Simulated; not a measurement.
# K₂Sn₂O₃: reading a single point

```xyz
7
Lattice="2.9913 1.7270 4.7610 -2.9913 1.7270 4.7610 0.0000 -3.4540 4.7610" Properties=species:S:1:pos:R:3 pbc="T T T"
O     0.0000   -1.7270    2.3805
O     1.4956    0.8635    2.3805
O    -1.4956    0.8635    2.3805
Sn    0.0000    0.0000    3.4298
Sn    0.0000    0.0000   10.8533
K     0.0000    0.0000    0.0000
K     0.0000    0.0000    7.1415
```

Method: r2SCAN, no spin polarisation; PAW, plane waves to 500 eV, 5×5×5 Γ-centred mesh, fermi-dirac occupations (width 0.1 eV), atoms fixed.

- Formation energy: -1.58 eV an atom against the elements' usual phases (free molecules for gases, crystals otherwise, with no correction for O₂ or N₂), so it is bound against them; other compounds may still compete. Relaxing would lower it.
- Electronic structure: The gap is 1.33 eV, direct at the points sampled.
- Charges: Bader charges in e: K +0.82, Sn +1.26, O -1.39. In the mean Sn gives up most and O takes most.
- Forces: The largest is on Sn5 (and as large on other atoms): 0.59 eV/Å, components (0.00, 0.00, -0.59). It makes 121° with the line to a nearest neighbour, O1 at 2.02 Å.

Origin: a database entry at a rescaled volume. Caveats: no spin-orbit coupling, which can shift this gap by tenths of an eV.

Run time: the run behind this (7 atoms in its input) needed 59 s of wall time on one thread (processor not recorded). The program was a development build.
